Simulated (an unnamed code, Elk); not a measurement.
## Deep levels in TiOs

```yaml
crystal:
  lattice:
    - [3.08000, 0.00000, 0.00000]
    - [0.00000, 3.08000, 0.00000]
    - [0.00000, 0.00000, 3.08000]
  atoms:
    - { symbol: Ti, position: [0.50000, 0.50000, 0.50000] }
    - { symbol: Os, position: [0.00000, 0.00000, 0.00000] }
```

Atom numbers follow the list: Ti1, Os2.

The cell is COD entry 1537945, as deposited and not checked against the literature; nothing was relaxed.

These are results of Elk 11.2.3 with local patches, DFT, PBE, all-electron APW+lo, Dirac cores, scalar-relativistic bands, not measurements.

Settings: a Γ-centred 11×11×11 k mesh, Fermi–Dirac smearing of 0.0544 eV, R·Kmax = 8 on the mean sphere radius, lmax = 10, no spin polarisation; the unnamed code's LAPW agrees with Elk's plain run of this crystal in finding no gap (where the two part, Elk's levels and gaps are left out).

Levels are Kohn–Sham eigenvalues in eV below the Fermi level. Cores are solved by the Dirac equation on point nuclei, without Breit or QED terms; the bands are scalar-relativistic. These are initial-state values: measured binding energies are usually larger (except deep s levels of the heaviest atoms), while splittings and shifts carry over better.

Ti1 (sphere radius 2.14 bohr, 19.87 e inside): 1s 4862.3, 2s 531.34, 2p1/2 442.48, 2p3/2 436.71
Os2 (sphere radius 2.50 bohr, 74.39 e inside): 1s 73766.3, 2s 12833.6, 2p1/2 12285.1, 2p3/2 10753.6, 3s 2982.5, 3p1/2 2737.5, 3p3/2 2403.5, 3d3/2 1994.12, 3d5/2 1921.78, 4s 625.26, 4p1/2 522.53, 4p3/2 444.07, 4d3/2 275.74, 4d5/2 261.20

Question: What are the spin–orbit splittings of the core shells of Ti1?

Answer: 2p 5.8 eV.

Shifts from these values (positive: deeper below the Fermi level) under changes of the run:

```csv
change,Ti1 1s (eV),Ti1 2p3/2 (eV),Os2 1s (eV),Os2 4d5/2 (eV)
functional LDA,-13.00,-0.49,-61.08,-0.40
volume scaled by 1.05,+0.21,+0.20,+0.01,-0.01
functional revPBE,+0.61,+0.02,+1.83,+0.03
volume scaled by 0.95,-0.23,-0.23,-0.02,0.00
```

Wall times with 2 atoms in the input: unnamed code, 47 s, on one thread of Arm Neoverse V2 or Intel Xeon Platinum 8488C (Sapphire Rapids), where recorded. Time covers all that its run computed. Some hosts were shared, and the unnamed code was a development build.
